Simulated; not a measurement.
Theory: DFT PBE, scalar-relativistic, plane waves, PAW. All cells share a 420 eV cutoff and Γ-centred k meshes spaced at most about 0.3 Å⁻¹ (about 0.25 or finer for metals, 2π included). No spin polarisation in the final relaxations.

All energies are static (0 K, no zero-point motion). Lower structures may exist.

Question: Order these relaxed structures of Sc₂Al by energy, lowest first, with the energy over the lowest of them.
A.

```
CELL_PARAMETERS angstrom
4.89866 0.00000 0.00000
-2.44933 4.24236 0.00000
0.00000 0.00000 6.15976
ATOMIC_POSITIONS crystal
Sc 0.00000 0.00000 0.00000
Sc 0.00000 0.00000 0.50000
Sc 0.33333 0.66667 0.75000
Sc 0.66667 0.33333 0.25000
Al 0.33333 0.66667 0.25000
Al 0.66667 0.33333 0.75000
```

B.

```
CELL_PARAMETERS angstrom
3.05985 0.00000 0.00000
0.00000 3.05985 0.00000
0.00000 0.00000 7.16367
ATOMIC_POSITIONS crystal
Sc 0.50000 0.50000 0.77572
Sc 0.50000 0.50000 0.22428
Al 0.00000 0.00000 0.50000
```

Answer: A (0 meV/atom), B (241 meV/atom). Forms: A Ni2In type, P6_3/mmc; B P4/mmm. Counting all near atoms (those within 1.25 times the shortest distance at each site; a slash parts the counts of unlike sites): A has Sc 11/14, Al 11; B has Sc 9, Al 12.

The P6_3/mmc cell at 21.3 Å³/atom was relaxed from a Materials Project cell. With atoms moved at random, P6_3/mmc came back. Other cells relaxed within their symmetry can be saddle points. Some candidate types were left out of the draw beforehand, so a known form may be missing.

Run times: of two of the runs behind this (PBE cell relaxation; inputs of 3 to 6 atoms), the shorter took 41 s of wall time and the longer 48 s, on one thread of Intel Xeon Platinum 8488C (Sapphire Rapids). Launch command: `dft run input.yaml --threads 1 --pin off --max-ram 2560MiB --backend cpu --events-out ev --progress --plain --runs-dir out`. The hosts were shared with other jobs. The program was a development build.
